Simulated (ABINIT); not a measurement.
Runs of ABINIT 10.8.3 (patched build) on PIr2. It takes space group Fm-3m (No. 225, cubic). Conventional cell: a = 5.535 Å, b = 5.535 Å, c = 5.535 Å, α = 90.00°, β = 90.00°, γ = 90.00°. Ir (site symmetry -43m) has 4 P at 2.40 Å as nearest neighbours. P (site symmetry m-3m) is surrounded by 8 Ir at 2.40 Å. 

| task | level | potentials or basis | k mesh | cutoff (eV) | fine-grid cutoff | mesh quality | gap on the mesh (eV) | pressure (GPa) |
| --- | --- | --- | --- | --- | --- | --- | --- | --- |
| single point | LDA | JTH PAW LDA v2.0 | 10 × 10 × 10 | 544 | 1088.46 eV | not flagged | none | -5.3 |
| single point | LDA | JTH PAW LDA v2.0 | 3 × 3 × 3 | 544 | 1088.46 eV | coarse | none | -4.2 |
| band structure | LDA | JTH PAW LDA v2.0 | 8 × 8 × 8 | 544 | 1088.46 eV | not flagged | none | -5.2 |
| band structure | LDA | PseudoDojo NC SR LDA v0.4 stringent | 8 × 8 × 8 | 762 | - | not flagged | none | (a) |

Alike in all rows: no spin polarisation; cell as given; smearing fermi-dirac 0.05 eV.

**Question.** Fill in the values left out.

**Answer.** (a) -6.1.

Caveats: some runs use coarse meshes.

A k mesh can miss the band edges, and the runs leave out spin-orbit coupling on Ir.

A gap of «none» marks a metal or a gap under the smearing width.

Not every run made on this cell is shown here.

Wall-clock times with 3 atoms in the input: LDA single point (2 runs), 5.2 to 53 s each; LDA band structure (2 runs), 2.1 to 2.6 min each. They ran on one thread of Arm Neoverse V1. Launch command: `abinit run.abi > log 2>&1`. Each time covers all that its run computed. The hosts were shared with other jobs.
